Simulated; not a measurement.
# LiBr (Fm-3m): a series of runs

One crystal, LiBr, is run at these levels: PBE; tasks: single point, equation of state.

All numbers are computed with an electronic-structure code; they aren't measurements. Logs are shortened: lines on timing, memory, paths and dates and some standing lists are left out, and cuts for length are marked.

## (1) Starting point

It takes space group Fm-3m (No. 225, cubic). Conventional cell: a = 5.501 Å, b = 5.501 Å, c = 5.501 Å, α = 90.00°, β = 90.00°, γ = 90.00°. Br (site symmetry m-3m) is surrounded by 6 Li at 2.75 Å. Li (site symmetry m-3m) is surrounded by 6 Br at 2.75 Å.

## (2) Single point, PBE, 19.56 Å³/atom (volume scaled by 0.94)

input.yaml

```yaml
crystal:
  lattice:
    - [0.0, 2.6944985299, 2.6944985299]
    - [2.6944985299, 0.0, 2.6944985299]
    - [2.6944985299, 2.6944985299, 0.0]
  atoms:
    - { symbol: Br, position: [0.5, 0.5, 0.5] }
    - { symbol: Li, position: [0.0, 0.0, 0.0] }
hamiltonian:
  xc: pbe
  pseudopotentials: { kind: paw }
kpoints:
  mp_grid: { grid: [8, 8, 8] }
scf:
  occupations: { method: fermi_dirac, width: 0.05 }
output:
  forces: true
  stress: true
  eigenvalues: true
```

Potentials or basis: built-in PAW.

On the command line:

```console
$ dft run input.yaml --threads 2 --pin off --max-ram 5632MiB --backend cpu --events-out ev --progress --plain --runs-dir out
```

The log of the run:

```text
Warning: RAYON_NUM_THREADS=2 ignored (pool sized by the plan → 2); use --threads N
Engine: dft, x86_64-unknown-linux-gnu
Pseudopotentials: kind: paw
Pseudopotential: Br, paw, valence charge 7, recommended cutoff 420 eV (normal), Br.paw
Pseudopotential: Li, paw, valence charge 3, recommended cutoff 420 eV (normal), Li.paw
Functional definition: PBE
  parameter kappa = 0.804
  parameter beta = 0.06672455060314922
  exchange = pbe_x(kappa = kappa, mu = beta*pi^2/3)
  correlation = pbe_c(beta = beta)
Crystal: 2 atoms, lattice volume = 39.126 Å³
Basis set: ecut = 420 eV, 749 PW (Γ), exchange–correlation on 54×54×54 points (8 copies of the dense FFT grid, shifted against one another)
Bands: 9, of which v1, the nominal top of the filled ones, is band 5 counted from 1 (4 counted from 0)
Symmetry: 48 space group operations
Space group: Fm-3m (ITA 225), of the structure as read, at distance tolerance 3.4e-5 Å
k-points: 29 of 512
Non-local potential: Br, projectors of the file, l = 0: 2, l = 1: 2, l = 2: 2
Non-local potential: Li, projectors of the file, l = 0: 3, l = 1: 2, l = 2: 1
PAW form: soft (Blöchl's): semilocal exchange-correlation on the pseudo side does not see the compensation charge
PAW one-centre angular grid: Br, 110 points (default); XC on 64 Gauss nodes
PAW one-centre angular grid: Li, 110 points (default); XC on 64 Gauss nodes
Initial density: superposition of atomic densities (neutral atoms: chi_scale 0, normalization atom), corrected by the library's trained network
Initial wavefunctions: pseudopotential atomic-orbital guess
Functional: x = pbe(κ = 0.804, μ = 0.2195149727645171), c = pbe(β = 0.06672455060314922)
SCF iter   1: F=—  HF=-2990.943465 eV  |F-HF|=—  |Δ(HF+E_count)|=         —  Δρ=3.88e-4  dr2=9.39e-5  ethr=1.77e-3  ⟨swp⟩=7.3  Hψ=1949  notcnv=0
preconditioner: auto → none  [insulator: Δε(μ)=5.219 eV  Ē_g=13.225 eV  σ=0.050 eV  W_gap=1.00  n_scr=8 (ndim 8)  ℏωp=16.8 eV  f_vac=0.000  D(μ)=0.00/eV (n_scr^D=0)  ε∞_Penn≈2.6]
SCF iter   2: F=—  HF=-2990.943452 eV  |F-HF|=—  |Δ(HF+E_count)|=   1.32e-5  Δρ=1.65e-4  dr2=1.49e-5  ethr=9.39e-7  ⟨swp⟩=3.3  Hψ=713  notcnv=0
SCF iter   3: F=—  HF=-2990.943452 eV  |F-HF|=—  |Δ(HF+E_count)|=   1.17e-7  Δρ=6.72e-5  dr2=1.90e-6  ethr=1.49e-7  ⟨swp⟩=2.0  Hψ=377  notcnv=0
SCF iter   4: F=—  HF=-2990.943452 eV  |F-HF|=—  |Δ(HF+E_count)|=   2.98e-7  Δρ=3.03e-5  dr2=5.47e-7  ethr=1.90e-8  ⟨swp⟩=2.0  Hψ=374  notcnv=0
SCF iter   5: F=—  HF=-2990.943452 eV  |F-HF|=—  |Δ(HF+E_count)|=   1.18e-7  Δρ=1.41e-5  dr2=1.16e-7  ethr=5.47e-9  ⟨swp⟩=2.0  Hψ=356  notcnv=0
SCF iter   6: F=-2990.943451 eV  HF=-2990.943451 eV  |F-HF|=5.01e-9  |Δ(HF+E_count)|=   3.38e-8  Δρ=3.71e-6  dr2=7.64e-9  ethr=1.00e-9  ⟨swp⟩=5.0  Hψ=1203  notcnv=0
SCF 1 converged in 6 iterations: F = -2990.943451 eV  dr2 = 7.64e-9
SCF converged after 6 iterations
Free energy (F): -2990.943451 eV
Harris-Foulkes:  -2990.943451 eV  (|F-HF|=5.01e-9)
Internal energy: -2990.943451 eV  (E = F + TS)
E sigma→0 (E₀):  -2990.943451 eV
Fermi energy:    5.288764 eV
--- Per-component energies (eV) ---
  E_band       = -97.500105
  E_kinetic    = 156.414834
  E_local      = -300.461598  (includes V_loc(G=0)·N_el)
  E_nonlocal   = 37.256539
  E_hartree    = 76.206328
  E_xc         = -276.293846
  E_vxc        = -118.779926  (∫ρ·V_xc dr)
  E_paw        = -2267.639752  (= ΣΔE_a)
  E_vpaw       = -24.343611  (= ΣTr[D̂ρ^β])
  E_aug_tail   = 0.000023  (compensation charges beyond the density's cutoff)
  E_ewald      = -416.425979
  E_smearing   = -0.000000  (= −TS)
  E_closure    = -0.000000  (closes the sum)
  Σ components = -2990.943451   (vs F -2990.943451, Δ=0.00e0)
--- Forces (eV/Å), atoms counted from 1 ---
  atom   1  Br     0.00000000     0.00000000     0.00000000
  atom   2  Li    -0.00000000     0.00000000     0.00000000
  max |Σ_I F_I| component: 2.11e-30 eV/Å
--- Stress (GPa, compression-positive) ---
        2.001950       0.000000       0.000000
        0.000000       2.001950      -0.000000
        0.000000      -0.000000       2.001950
  P = ⅓ Tr σ = 2.0019 GPa (20.019 kbar)
--- Band table (eV; the first three rows and the last of 29) ---
  k-point 0: bands = ["-41.7021", "-11.0537", "2.5994", "2.5994", "2.5994", "7.8206", "13.1585", "13.1585", "13.1585"]
  k-point 1: bands = ["-41.7019", "-10.9807", "1.9621", "2.5520", "2.5520", "8.3549", "12.4403", "13.0182", "13.0182"]
  k-point 2: bands = ["-41.7014", "-10.7946", "0.7723", "2.4448", "2.4448", "8.7443", "11.8618", "11.8618", "12.6031"]
  k-point 28: bands = ["-41.7002", "-10.2811", "0.2283", "0.2283", "1.3408", "10.8225", "11.2941", "12.2310", "12.2310"]
```

Run time: 0.66 s. Hardware: 2 threads of Intel Xeon Platinum 8259CL at 2.50GHz (Skylake/Cascade Lake), shared host; peak memory 0.33 GiB.

Results:

* Free energy: -2990.9435 eV
* Pressure: 2.0 GPa
* Band gap on the k mesh: 5.22 eV, direct

## (3) Single point, PBE, 19.98 Å³/atom (volume scaled by 0.96)

Edit input.yaml of step 2 so:

```diff
@@ -2,5 +2,5 @@
   lattice:
-    - [0.0, 2.6944985299, 2.6944985299]
-    - [2.6944985299, 0.0, 2.6944985299]
-    - [2.6944985299, 2.6944985299, 0.0]
+    - [0.0, 2.7134744969, 2.7134744969]
+    - [2.7134744969, 0.0, 2.7134744969]
+    - [2.7134744969, 2.7134744969, 0.0]
   atoms:
@@ -19 +19,5 @@
   eigenvalues: true
+  write_density: true
+  write_potential: true
+  elf: true
+  volumetric_format: npy
```

Potentials or basis: built-in PAW.

On the command line:

```console
$ dft run input.yaml --threads 2 --pin off --max-ram 5632MiB --backend cpu --events-out ev --progress --plain --runs-dir out
```

Wall time 0.75 s (2 threads of Intel Xeon Platinum 8259CL at 2.50GHz (Skylake/Cascade Lake), shared host); peak memory 0.34 GiB.

The run converged. Its results:

* Free energy: -2990.9520 eV
* Pressure: 1.3 GPa
* Band gap on the k mesh: 5.12 eV, direct

## (4) Single point, PBE, 20.40 Å³/atom (volume scaled by 0.98)

input.yaml

```yaml
crystal:
  lattice:
    - [0.0, 2.7321887055, 2.7321887055]
    - [2.7321887055, 0.0, 2.7321887055]
    - [2.7321887055, 2.7321887055, 0.0]
  atoms:
    - { symbol: Br, position: [0.5, 0.5, 0.5] }
    - { symbol: Li, position: [0.0, 0.0, 0.0] }
hamiltonian:
  xc: pbe
  pseudopotentials: { kind: paw }
kpoints:
  mp_grid: { grid: [8, 8, 8] }
scf:
  occupations: { method: fermi_dirac, width: 0.05 }
output:
  forces: true
  stress: true
  eigenvalues: true
```

On the command line:

```console
$ dft run input.yaml --threads 2 --pin off --max-ram 5632MiB --backend cpu --events-out ev --progress --plain --runs-dir out
```

Wall time 0.66 s (2 threads of Intel Xeon Platinum 8259CL at 2.50GHz (Skylake/Cascade Lake), shared host); peak memory 0.34 GiB.

Results (log left out):

```yaml
Free_energy: -2990.9572 eV
Pressure: 0.7 GPa
Band_gap_on_the_k_mesh: 5.03 eV, direct
```

## (5) Single point, PBE, 20.81 Å³/atom

Edit input.yaml of step 4 so:

```diff
@@ -2,5 +2,5 @@
   lattice:
-    - [0.0, 2.7321887055, 2.7321887055]
-    - [2.7321887055, 0.0, 2.7321887055]
-    - [2.7321887055, 2.7321887055, 0.0]
+    - [0.0, 2.75065, 2.75065]
+    - [2.75065, 0.0, 2.75065]
+    - [2.75065, 2.75065, 0.0]
   atoms:
@@ -19 +19,5 @@
   eigenvalues: true
+  write_density: true
+  write_potential: true
+  elf: true
+  volumetric_format: npy
```

On the command line:

```console
$ dft run input.yaml --threads 2 --pin off --max-ram 5632MiB --backend cpu --events-out ev --progress --plain --runs-dir out
```

It took 0.8 s on 2 threads of Intel Xeon Platinum 8259CL at 2.50GHz (Skylake/Cascade Lake), shared host; peak memory 0.35 GiB.

Results (log left out):

```yaml
Free_energy: -2990.9593 eV
Pressure: 0.1 GPa
Band_gap_on_the_k_mesh: 4.94 eV, direct
```

## (6) Single point, PBE, 21.23 Å³/atom (volume scaled by 1.02)

input.yaml

```yaml
crystal:
  lattice:
    - [0.0, 2.7688667561, 2.7688667561]
    - [2.7688667561, 0.0, 2.7688667561]
    - [2.7688667561, 2.7688667561, 0.0]
  atoms:
    - { symbol: Br, position: [0.5, 0.5, 0.5] }
    - { symbol: Li, position: [0.0, 0.0, 0.0] }
hamiltonian:
  xc: pbe
  pseudopotentials: { kind: paw }
kpoints:
  mp_grid: { grid: [8, 8, 8] }
scf:
  occupations: { method: fermi_dirac, width: 0.05 }
output:
  forces: true
  stress: true
  eigenvalues: true
```

Potentials or basis: built-in PAW.

On the command line:

```console
$ dft run input.yaml --threads 2 --pin off --max-ram 5632MiB --backend cpu --events-out ev --progress --plain --runs-dir out
```

It took 0.62 s on 2 threads of Intel Xeon Platinum 8259CL at 2.50GHz (Skylake/Cascade Lake), shared host; peak memory 0.34 GiB.

The run converged. Its results:

```
Free energy            : -2990.9587 eV
Pressure               : -0.4 GPa
Band gap on the k mesh : 4.85 eV, direct
```

## (7) Single point, PBE, 21.64 Å³/atom (volume scaled by 1.04)

Edit input.yaml of step 6 so:

```diff
@@ -2,5 +2,5 @@
   lattice:
-    - [0.0, 2.7688667561, 2.7688667561]
-    - [2.7688667561, 0.0, 2.7688667561]
-    - [2.7688667561, 2.7688667561, 0.0]
+    - [0.0, 2.7868469141, 2.7868469141]
+    - [2.7868469141, 0.0, 2.7868469141]
+    - [2.7868469141, 2.7868469141, 0.0]
   atoms:
```

On the command line:

```console
$ dft run input.yaml --threads 2 --pin off --max-ram 5632MiB --backend cpu --events-out ev --progress --plain --runs-dir out
```

Run time: 0.64 s. Hardware: 2 threads of Intel Xeon Platinum 8259CL at 2.50GHz (Skylake/Cascade Lake), shared host; peak memory 0.35 GiB.

Results (log left out):

* Free energy: -2990.9557 eV
* Pressure: -0.8 GPa
* Band gap on the k mesh: 4.77 eV, direct

## (8) Single point, PBE, 22.06 Å³/atom (volume scaled by 1.06)

Edit input.yaml of step 7 so:

```diff
@@ -2,5 +2,5 @@
   lattice:
-    - [0.0, 2.7868469141, 2.7868469141]
-    - [2.7868469141, 0.0, 2.7868469141]
-    - [2.7868469141, 2.7868469141, 0.0]
+    - [0.0, 2.80459801, 2.80459801]
+    - [2.80459801, 0.0, 2.80459801]
+    - [2.80459801, 2.80459801, 0.0]
   atoms:
@@ -19 +19,5 @@
   eigenvalues: true
+  write_density: true
+  write_potential: true
+  elf: true
+  volumetric_format: npy
```

On the command line:

```console
$ dft run input.yaml --threads 2 --pin off --max-ram 5632MiB --backend cpu --events-out ev --progress --plain --runs-dir out
```

Wall time 0.76 s (2 threads of Intel Xeon Platinum 8259CL at 2.50GHz (Skylake/Cascade Lake), shared host); peak memory 0.35 GiB.

The run converged. Its results:

```
Free energy            : -2990.9504 eV
Pressure               : -1.2 GPa
Band gap on the k mesh : 4.70 eV, direct
```

## (9) Equation of state, PBE

Potentials or basis: built-in PAW.

This step only gathers the single runs of the series.

What came out:

| Item | Value |
| --- | --- |
| Equilibrium volume | 20.92 Å³/atom |
| Bulk modulus | 26 GPa |
| Pressure derivative of the bulk modulus | 4.4 |

Energy against volume, from the lowest point:
| volume (Å³/atom) | energy (meV/atom) |
| --- | --- |
| 19.563 | 7.95 |
| 19.979 | 3.66 |
| 20.395 | 1.06 |
| 20.812 | 0.00 |
| 21.228 | 0.30 |
| 21.644 | 1.84 |
| 22.060 | 4.48 |

PBE usually gives volumes a little too large and moduli too small. Zero-point motion and thermal expansion aren't in these numbers.
